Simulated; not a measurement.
**WO3: field gradients as cell or settings change**

Aim: follow the field gradients at the nuclei of WO3 through further changes. The cell is a structure deposited in the COD. Planned: ions relaxed at fixed cell; functional r2SCAN at the relaxed positions; a check of accuracy with n_extra_bands; z stretched by -3 %, ions relaxed.

Program: an electronic-structure code. Level of theory: DFT, PBE, plane-wave PAW, default files, scalar-relativistic, frozen cores, as far as a step names no other. These are calculated values, not measurements.

1 further run of the same task is left out (it didn't finish).

**1. The system as given**

The structure is tetragonal, space group P4/ncc (No. 130). The conventional cell has a = 5.288 Å, b = 5.288 Å, c = 7.863 Å, α = 90.00°, β = 90.00°, γ = 90.00°. W (site symmetry 4) is surrounded by 6 O at 1.73 to 2.20 Å. O (site symmetry 2) is surrounded by 2 W at 1.90 Å. Around O (site symmetry 4) lie 2 W at 1.73 to 2.20 Å.

Coordinates:

```
W O
1.0
     5.28850    0.00000    0.00000
     0.00000    5.28850    0.00000
     0.00000    0.00000    7.86260
W O
4 12
Direct
  0.50000 0.00000 0.28320
  0.00000 0.50000 0.21680
  0.00000 0.50000 0.71680
  0.50000 0.00000 0.78320
  0.22510 0.77490 0.25000
  0.72510 0.72510 0.25000
  0.77490 0.22510 0.25000
  0.27490 0.27490 0.25000
  0.27490 0.72510 0.75000
  0.77490 0.77490 0.75000
  0.72510 0.27490 0.75000
  0.22510 0.22510 0.75000
  0.50000 0.00000 0.00300
  0.00000 0.50000 0.49700
  0.00000 0.50000 0.99700
  0.50000 0.00000 0.50300
```

The earlier run gave: gap on the mesh 0.85 eV, largest force 1.125 eV/Å, pressure 7.0 GPa.

Site by site (atoms counted from 1):

| site | atoms | first shell | V_zz (10²¹ V/m²) | η | C_Q (MHz) |
| --- | --- | --- | --- | --- | --- |
| W | 1, 2, 3, 4 | 6 O at 1.73–2.20 Å | 18.31 | 0.00 | – |
| O5 | 5, 6, 7, 8, … | 2 W at 1.90 Å, angle 169° | 4.83 | 0.40 | -2.99 (¹⁷O) |
| O13 | 13, 14, 15, 16 | 2 W at 1.73–2.20 Å, angle 180° | 1.37 | 0.00 | -0.845 (¹⁷O) |

V_zz is the principal component of the electric field gradient with the largest magnitude, η = (V_xx − V_yy)/V_zz and C_Q = eQV_zz/h. Q values from Pyykkö, Mol. Phys. 116, 1328 (2018). A dash under C_Q marks elements without a common quadrupolar isotope.

**2. Ions relaxed at fixed cell**

input.yaml

```yaml
crystal:
  lattice:
    - [5.2885, 0.0, 0.0]
    - [0.0, 5.2885, 0.0]
    - [0.0, 0.0, 7.8626]
  atoms:
    - { symbol: W, position: [0.5, 0.0, 0.2832] }
    - { symbol: W, position: [0.0, 0.5, 0.2168] }
    - { symbol: W, position: [0.0, 0.5, 0.7168] }
    - { symbol: W, position: [0.5, 0.0, 0.7832] }
    - { symbol: O, position: [0.2251, 0.7749, 0.25] }
    - { symbol: O, position: [0.7251, 0.7251, 0.25] }
    - { symbol: O, position: [0.7749, 0.2251, 0.25] }
    - { symbol: O, position: [0.2749, 0.2749, 0.25] }
    - { symbol: O, position: [0.2749, 0.7251, 0.75] }
    - { symbol: O, position: [0.7749, 0.7749, 0.75] }
    - { symbol: O, position: [0.7251, 0.2749, 0.75] }
    - { symbol: O, position: [0.2251, 0.2251, 0.75] }
    - { symbol: O, position: [0.5, 0.0, 0.003] }
    - { symbol: O, position: [0.0, 0.5, 0.497] }
    - { symbol: O, position: [0.0, 0.5, 0.997] }
    - { symbol: O, position: [0.5, 0.0, 0.503] }
kpoints:
  mp_grid: { grid: [5, 5, 3] }
scf:
  occupations: { method: fermi_dirac, width: 0.02 }
hamiltonian:
  xc: pbe
  pseudopotentials: { kind: paw, frozen_core: stored }
output:
  forces: true
  stress: true
  populations: true
  efg: { quadrupole_moments_barn: { O: -0.02558 } }
  write_density: true
  write_potential: true
  elf: true
  volumetric_format: npy
relax:
  f_tol: 0.02
  max_steps: 60
```

The run is started by

```
> dft run input.yaml --threads 4 --pin off --max-ram 8192MiB --backend cpu --events-out ev --progress --plain --runs-dir out
```

Output:

```text
Warning: output.stress: scf.convergence.dr2_threshold = 1e-7 eV (the SCF's general default) is looser than the 1.6e-9 eV advised for a printed stress (1e-10 eV for each atom of the cell: 16). What an SCF threshold leaves in a stress goes as its square root, and in the free energy as the threshold itself, and one threshold admits the most on a small cell: of the crystals measured, under no hybrid functional and no lock of the moments, on runs that ended without the residual-converged pass, on stresses that held no estimate of that error, the worst erred by over 100 MPa in a component at 1e-7 eV an atom and by under 5 at 1e-10. Every solve of this run answers to scf.convergence.dr2_threshold, and the tensor of one is reported: a single SCF on the reported geometry and on this run's grids (its basis.xc_grid and basis.ecutrho_ratio typed), with scf.convergence.dr2_threshold at 1.6e-9 eV or tighter, prints it and tightens no other solve. Else set scf.convergence.dr2_threshold to 1.6e-9 eV or tighter. The threshold is an SCF's pass mark: one that does not reach it within its budget of iterations ends unconverged, or closes short of it on a stop that the run arms, and scf.convergence.dr2_threshold's page says what that costs each kind of run
Warning: RAYON_NUM_THREADS=4 ignored (pool sized by the plan → 4); use --threads N
W: output.efg is read without spin–orbit coupling, which moves field gradients at and beside such atoms by some per cent and up to a factor of two; PAW files take it under magnetization.noncollinear and magnetization.spin_orbit
Engine: dft, x86_64-unknown-linux-gnu
Pseudopotentials: kind: paw
Pseudopotential: W, paw, valence charge 14, recommended cutoff 420 eV (normal), W.paw
Pseudopotential: O, paw, valence charge 6, recommended cutoff 420 eV (normal), O.paw
Functional definition: PBE
  parameter kappa = 0.804
  parameter beta = 0.06672455060314922
  exchange = pbe_x(kappa = kappa, mu = beta*pi^2/3)
  correlation = pbe_c(beta = beta)
Crystal: 16 atoms, lattice volume = 219.903 Å³
Basis set: ecut = 420 eV, 4291 PW (Γ), exchange–correlation on 72×72×108 points (8 copies of the dense FFT grid, shifted against one another)
Bands: 80, of which v1, the nominal top of the filled ones, is band 64 counted from 1 (63 counted from 0)
Symmetry: 16 space group operations
Space group: P4/ncc (ITA 130), of the structure as read, at distance tolerance 6.0e-5 Å
k-points: 12 of 75
Non-local potential: W, projectors of the file, l = 0: 3, l = 1: 2, l = 2: 2, l = 3: 1
Non-local potential: O, projectors of the file, l = 0: 2, l = 1: 2, l = 2: 1
PAW form: soft (Blöchl's): semilocal exchange-correlation on the pseudo side does not see the compensation charge
PAW one-centre angular grid: W, 590 points (default); XC on 64 Gauss nodes
PAW one-centre angular grid: O, 110 points (default); XC on 64 Gauss nodes
Initial density: superposition of atomic densities (neutral atoms: chi_scale 0, normalization atom), corrected by the library's trained network
Initial wavefunctions: pseudopotential atomic-orbital guess
Functional: x = pbe(κ = 0.804, μ = 0.2195149727645171), c = pbe(β = 0.06672455060314922)
SCF iter   1: F=—  HF=-48353.390355 eV  |F-HF|=—  |Δ(HF+E_count)|=         —  Δρ=2.78e-3  dr2=9.30e-3  ethr=1.77e-3  ⟨swp⟩=6.0  Hψ=3599  notcnv=0  defer=56
preconditioner: auto → Resta (q_TF=auto, 2.493 Å⁻¹)  ε∞=5.6  [insulator: Δε(μ)=0.851 eV  Ē_g=11.501 eV  σ=0.020 eV  W_gap=1.00  n_scr=50 (ndim 8)  ℏωp=24.5 eV  f_vac=0.188  D(μ)=0.00/eV (n_scr^D=0)  ε∞_Penn≈5.6]
SCF iter   2: F=—  HF=-48353.391852 eV  |F-HF|=—  |Δ(HF+E_count)|=   1.50e-3  Δρ=1.59e-3  dr2=2.57e-3  ethr=7.27e-6  ⟨swp⟩=2.0  Hψ=1814  notcnv=0  defer=102
SCF iter   3: F=—  HF=-48353.392709 eV  |F-HF|=—  |Δ(HF+E_count)|=   8.57e-4  Δρ=7.25e-4  dr2=1.09e-3  ethr=2.01e-6  ⟨swp⟩=2.0  Hψ=1421  notcnv=0  defer=102
SCF iter   4: F=—  HF=-48353.392691 eV  |F-HF|=—  |Δ(HF+E_count)|=   1.79e-5  Δρ=1.35e-4  dr2=3.68e-5  ethr=8.51e-7  ⟨swp⟩=2.0  Hψ=1365  notcnv=0  defer=102
SCF iter   5: F=—  HF=-48353.392707 eV  |F-HF|=—  |Δ(HF+E_count)|=   1.64e-5  Δρ=6.25e-5  dr2=1.04e-5  ethr=2.87e-8  ⟨swp⟩=2.5  Hψ=1497  notcnv=0  defer=102
SCF iter   6: F=-48353.392708 eV  HF=-48353.392711 eV  |F-HF|=2.08e-6  |Δ(HF+E_count)|=   3.35e-6  Δρ=4.98e-5  dr2=4.09e-6  ethr=7.81e-9  ⟨swp⟩=10.9  Hψ=7262  notcnv=0
SCF 1 converged in 6 iterations: F = -48353.392708 eV  dr2 = 4.09e-6
  Residual-converged pass: ⟨swp⟩=1.0  Hψ=1008  notcnv=0  max |occ|·‖R‖ = 7.1e-9 eV (tolerance 1.0e-8 eV)  dr2=4.09e-6  dr2_onsite=3.49e-7  max |Δocc| = 3.4e-19
relax step   1: F+E_penalty+E_count = -48353.39270844 eV  Δ(F+E_penalty+E_count) = +0.000e0 eV  max|allowed force component| = 1.125e0 eV/Å  Δτ_max = 0.0000 Å  (6 SCF iters, dr2 threshold 1.00e-5 eV, accepted)
[... 10 lines left out ...]
relax step   2: F+E_penalty+E_count = -48353.45483346 eV  Δ(F+E_penalty+E_count) = -6.213e-2 eV  max|allowed force component| = 4.397e-1 eV/Å  Δτ_max = 0.0311 Å  (5 SCF iters, dr2 threshold 7.91e-5 eV, accepted)
[... 7 lines left out ...]
relax step   3: F+E_penalty+E_count = -48353.47550879 eV  Δ(F+E_penalty+E_count) = -2.068e-2 eV  max|allowed force component| = 1.265e-1 eV/Å  Δτ_max = 0.0204 Å  (5 SCF iters, dr2 threshold 1.21e-5 eV, accepted)
[... 9 lines left out ...]
relax step   4: F+E_penalty+E_count = -48353.49438951 eV  Δ(F+E_penalty+E_count) = -1.888e-2 eV  max|allowed force component| = 1.773e-1 eV/Å  Δτ_max = 0.0461 Å  (7 SCF iters, dr2 threshold 1.33e-6 eV, accepted)
[... 8 lines left out ...]
relax step   5: F+E_penalty+E_count = -48353.49859398 eV  Δ(F+E_penalty+E_count) = -4.204e-3 eV  max|allowed force component| = 1.616e-2 eV/Å  Δτ_max = 0.0190 Å  (6 SCF iters, dr2 threshold 2.60e-6 eV, accepted)
[... 7 lines left out ...]
relax step   6: F+E_penalty+E_count = -48353.49859434 eV  Δ(F+E_penalty+E_count) = -3.586e-7 eV  max|allowed force component| = 1.627e-2 eV/Å  Δτ_max = 0.0000 Å  (4 SCF iters, accepted)
NSCF: frozen V_eff on 12 k-points
the band table was solved once a step of the walk had ended and its energy, with any forces and stress, was formed, with the checks that follow a solve (4451 applications of the Hamiltonian). They found nothing against the state; the energy, forces and stress were not computed again (output.eigenvalues in the input reference)
SCF converged after 4 iterations
Free energy (F): -48353.498594 eV
Harris-Foulkes:  -48353.498594 eV  (|F-HF|=1.24e-8)
Internal energy: -48353.498594 eV  (E = F + TS)
E sigma→0 (E₀):  -48353.498594 eV
Fermi energy:    6.469561 eV
--- Per-component energies (eV) ---
  E_band       = -1388.303969
  E_kinetic    = 3878.497309
  E_local      = -10695.475159  (includes V_loc(G=0)·N_el)
  E_nonlocal   = 566.090618
  E_hartree    = 3925.704462
  E_xc         = -1940.349973
  E_vxc        = -2066.853972  (∫ρ·V_xc dr)
  E_paw        = -36142.380038  (= ΣΔE_a)
  E_vpaw       = -922.005757  (= ΣTr[D̂ρ^β])
  E_aug_tail   = 0.029313  (compensation charges beyond the density's cutoff)
  E_ewald      = -7945.615126
  E_smearing   = -0.000000  (= −TS)
  E_closure    = 0.000000  (closes the sum)
  Σ components = -48353.498594   (vs F -48353.498594, Δ=0.00e0)
--- Forces (eV/Å), atoms counted from 1 ---
  atom   1  W      0.00000000     0.00000000    -0.01627030
  atom   2  W      0.00000000    -0.00000000     0.01627030
  atom   3  W      0.00000000     0.00000000     0.01627030
  atom   4  W      0.00000000    -0.00000000    -0.01627030
  atom   5  O     -0.00129609     0.00129609     0.00000000
  atom   6  O     -0.00129609    -0.00129609     0.00000000
  atom   7  O      0.00129609    -0.00129609    -0.00000000
  atom   8  O      0.00129609     0.00129609     0.00000000
  atom   9  O      0.00129609    -0.00129609     0.00000000
  atom  10  O      0.00129609     0.00129609     0.00000000
  atom  11  O     -0.00129609     0.00129609    -0.00000000
  atom  12  O     -0.00129609    -0.00129609     0.00000000
  atom  13  O      0.00000000     0.00000000     0.00871854
  atom  14  O     -0.00000000    -0.00000000    -0.00871854
  atom  15  O      0.00000000     0.00000000    -0.00871854
  atom  16  O     -0.00000000    -0.00000000     0.00871854
  max |Σ_I F_I| component: 4.34e-18 eV/Å
--- Stress (GPa, compression-positive) ---
        1.299140       0.000000       0.000000
        0.000000       1.299140       0.000000
        0.000000       0.000000       3.733529
  P = ⅓ Tr σ = 2.1106 GPa (21.106 kbar)
--- PAW observables at the nuclei: V_zz in 10²¹ V/m², potentials from the cell's mean, atoms counted from 1 ---
  atom   1  W  V_zz =   +14.781922   η = 0.0000   by run symmetry: allowed
            electrostatic potential = -14799.774257 V   contact ρ = none
  atom   2  W  V_zz =   +14.781922   η = 0.0000   by run symmetry: allowed
            electrostatic potential = -14799.774257 V   contact ρ = none
  atom   3  W  V_zz =   +14.781922   η = 0.0000   by run symmetry: allowed
            electrostatic potential = -14799.774257 V   contact ρ = none
  atom   4  W  V_zz =   +14.781922   η = 0.0000   by run symmetry: allowed
            electrostatic potential = -14799.774257 V   contact ρ = none
  atom   5  O  V_zz =    +4.795310   η = 0.4188   by run symmetry: allowed   C_q = -2.9660 MHz
            electrostatic potential = -623.339389 V   contact ρ = none
  atom   6  O  V_zz =    +4.795310   η = 0.4188   by run symmetry: allowed   C_q = -2.9660 MHz
            electrostatic potential = -623.339389 V   contact ρ = none
  atom   7  O  V_zz =    +4.795310   η = 0.4188   by run symmetry: allowed   C_q = -2.9660 MHz
            electrostatic potential = -623.339389 V   contact ρ = none
  atom   8  O  V_zz =    +4.795310   η = 0.4188   by run symmetry: allowed   C_q = -2.9660 MHz
            electrostatic potential = -623.339389 V   contact ρ = none
  atom   9  O  V_zz =    +4.795310   η = 0.4188   by run symmetry: allowed   C_q = -2.9660 MHz
            electrostatic potential = -623.339389 V   contact ρ = none
  atom  10  O  V_zz =    +4.795310   η = 0.4188   by run symmetry: allowed   C_q = -2.9660 MHz
            electrostatic potential = -623.339389 V   contact ρ = none
  atom  11  O  V_zz =    +4.795310   η = 0.4188   by run symmetry: allowed   C_q = -2.9660 MHz
            electrostatic potential = -623.339389 V   contact ρ = none
  atom  12  O  V_zz =    +4.795310   η = 0.4188   by run symmetry: allowed   C_q = -2.9660 MHz
            electrostatic potential = -623.339389 V   contact ρ = none
  atom  13  O  V_zz =    +1.902044   η = 0.0000   by run symmetry: allowed   C_q = -1.1765 MHz
            electrostatic potential = -623.105564 V   contact ρ = none
  atom  14  O  V_zz =    +1.902044   η = 0.0000   by run symmetry: allowed   C_q = -1.1765 MHz
            electrostatic potential = -623.105564 V   contact ρ = none
  atom  15  O  V_zz =    +1.902044   η = 0.0000   by run symmetry: allowed   C_q = -1.1765 MHz
            electrostatic potential = -623.105564 V   contact ρ = none
  atom  16  O  V_zz =    +1.902044   η = 0.0000   by run symmetry: allowed   C_q = -1.1765 MHz
            electrostatic potential = -623.105564 V   contact ρ = none
--- Band table (eV; the first three rows and the last of 12) ---
  k-point 0: bands = ["-68.5153", "-68.5151", "-68.5144", "-68.5143", "-32.8900", "-32.8848", "-32.8417", "-32.8374", "-32.7970", "-32.7970", "-32.7944", "-32.7944", "-32.7216", "-32.7216", "-32.7193", "-32.7193", "-12.2359", "-11.9692", "-11.5325", "-11.4048", "-11.3927", "-11.3241", "-10.4994", "-10.4201", "-10.2222", "-10.2222", "-10.2048", "-10.2048", "-0.7690", "-0.7681", "-0.5913", "-0.4270", "-0.3108", "-0.1887", "0.6493", "0.7200", "0.8147", "0.8147", "2.1820", "2.1820", "2.8708", "2.8708", "2.9892", "3.3440", "3.3440", "3.4236", "3.4236", "3.6181", "3.6181", "3.6859", "3.9453", "4.6681", "4.6681", "4.7901", "4.8251", "4.9887", "5.1972", "5.1972", "5.2219", "5.2219", "5.8998", "5.8998", "5.9006", "5.9047", "6.9970", "7.0006", "7.8313", "7.8313", "10.0132", "10.0132", "10.6946", "10.6958", "11.0346", "11.0346", "11.2128", "11.7373", "11.7373", "12.4894", "12.4936", "12.8277"]
[... 3 lines left out ...]
--- Relaxed structure (6 steps of the walk, 6 accepted, 0 SCFs on fresh bases) ---
  F+E_penalty+E_count = -48353.49859434 eV   max|allowed force component| = 1.627e-2 eV/Å
  atoms:
    - { symbol: W, position: [0.5, -4.100225668849416e-20, 0.28184989467854427] }
    - { symbol: W, position: [-3.6902031019644645e-19, 0.5, 0.2181501053214557] }
    - { symbol: W, position: [-3.6902031019644654e-19, 0.5, 0.7181501053214555] }
    - { symbol: W, position: [0.5, -4.1002256688494086e-20, 0.7818498946785443] }
    - { symbol: O, position: [0.21166400743198327, 0.7883359925680167, 0.24999999999999997] }
    - { symbol: O, position: [0.7116640074319832, 0.7116640074319832, 0.24999999999999997] }
    - { symbol: O, position: [0.7883359925680167, 0.21166400743198327, 0.24999999999999997] }
    - { symbol: O, position: [0.2883359925680167, 0.2883359925680167, 0.24999999999999997] }
    - { symbol: O, position: [0.2883359925680167, 0.7116640074319832, 0.7499999999999999] }
    - { symbol: O, position: [0.7883359925680167, 0.7883359925680167, 0.7499999999999999] }
    - { symbol: O, position: [0.7116640074319832, 0.2883359925680167, 0.7499999999999999] }
    - { symbol: O, position: [0.21166400743198327, 0.21166400743198327, 0.7499999999999999] }
    - { symbol: O, position: [0.5, -4.100225668849414e-20, 0.005589536776403613] }
    - { symbol: O, position: [-3.6902031019644654e-19, 0.5, 0.4944104632235962] }
    - { symbol: O, position: [-3.6902031019644654e-19, 0.5, 0.9944104632235964] }
    - { symbol: O, position: [0.5, -4.100225668849403e-20, 0.5055895367764036] }
--- Löwdin populations: 16 sites ---
  site symbol       q [e]
     0      W     12.1094
     1      W     12.1094
     2      W     12.1094
     3      W     12.1094
     4      O      6.6025
     5      O      6.6025
     6      O      6.6025
     7      O      6.6025
     8      O      6.6025
     9      O      6.6025
    10      O      6.6025
    11      O      6.6025
    12      O      6.5313
    13      O      6.5313
    14      O      6.5313
    15      O      6.5313
  spilling = 0.004822 (of n_electrons = 128.000000)
```

Wall time 6.3 s (4 threads of AMD EPYC 9R45 (Zen 5), shared host); peak memory 0.84 GiB.

The steps of the relaxation:

| step | energy change (eV) | largest force component (eV/Å) |
| --- | --- | --- |
| 1 | 0.0000 | 1.125 |
| 2 | -0.0621 | 0.440 |
| 3 | -0.0828 | 0.127 |
| 4 | -0.1017 | 0.177 |
| 5 | -0.1059 | 0.016 |
| 6 | -0.1059 | 0.016 |

Largest displacement: 0.100 Å (atom 6 and its like, O); mean 0.058 Å.

The run ends with gap on the mesh 1.07 eV, largest force 0.016 eV/Å, pressure 2.1 GPa.

What changed since step 1 (V_zz in 10²¹ V/m²):

| site | atoms | V_zz, step 1 | V_zz, step 2 | η, step 1 | η, step 2 |
| --- | --- | --- | --- | --- | --- |
| W | 1, 2, 3, … | 18.31 | 14.78 | 0.00 | 0.00 |
| O5 | 5, 6, 7, … | 4.83 | 4.80 | 0.40 | 0.42 |
| O13 | 13, 14, 15, … | 1.37 | 1.90 | 0.00 | 0.00 |

The printed gradients, by site:

| site | atoms | first shell | V_zz (10²¹ V/m²) | η | C_Q (MHz) |
| --- | --- | --- | --- | --- | --- |
| W | 1, 2, 3, 4 | 6 O at 1.76–2.17 Å | 14.78 | 0.00 | – |
| O5 | 5, 6, 7, 8, … | 2 W at 1.91 Å, angle 163° | 4.80 | 0.42 | -2.97 (¹⁷O) |
| O13 | 13, 14, 15, 16 | 2 W at 1.76–2.17 Å, angle 180° | 1.90 | 0.00 | -1.18 (¹⁷O) |

Direction of the V_zz axis (Cartesian unit vector):

| site | atom | x | y | z |
| --- | --- | --- | --- | --- |
| W | 1 | 0.00 | 0.00 | 1.00 |
| O5 | 5 | 0.71 | 0.71 | -0.08 |
| O13 | 13 | 0.00 | 0.00 | 1.00 |

The sizes of the gradients above 0.15 moved by 19 % in the median, 39 % at the site that moves most (small gradients counted from 0.15; O13, 1.37 to 1.90). With rigid cores the core electrons don't respond to the crystal's field.

Density in a lattice plane of the grid's cell (edges 5.29 and 7.86 Å, at 0.500 of the third edge), which holds W and O.

Ten even steps from '0' (0.00 e/Å³) to '9' (7.49 e/Å³):
```
6410000000000014
1100000000000001
0000000000000000
4310000000000013
6630000000000036
5630000000000036
5410000000000014
2100000000000001
5310000000000013
9610000000000016
6410000000000014
1100000000000001
0000000000000000
4310000000000013
6630000000000036
5630000000000036
5410000000000014
2100000000000001
5310000000000013
9610000000000016
```
Columns run along the first of these edges and rows up along the second, over one cell in 16 and 20 even steps from the bottom left corner. Atoms in the plane (fractional): W at (1.00, 0.22), W at (1.00, 0.72), O at (1.00, 0.49), O at (1.00, 0.99).

ELF in the same plane.

Ten even steps from '0' (0.00) to '9' (0.81):
```
9995100000001599
9851000000000158
1110110000011011
9831221000122138
3771232000232177
1682222000222286
8841111000111148
4332000000000233
9996100000001699
3897200000002798
9995100000001599
9851000000000158
1110110000011011
9831221000122138
3771232000232177
1682222000222286
8841111000111148
4332000000000233
9996100000001699
3897200000002798
```
Columns run along the first of these edges and rows up along the second, over one cell in 16 and 20 even steps from the bottom left corner. Atoms in the plane (fractional): W at (1.00, 0.22), W at (1.00, 0.72), O at (1.00, 0.49), O at (1.00, 0.99).

Both are smooth fields of the valence electrons: close to the nuclei they are not physical.

Outside the cores ELF peaks at 0.85 in the shell around O, 0.6 Å from O; 0.83 beside O, off the lines to its neighbours, 0.6 Å from O.

(Continued in part 2 of 4.)
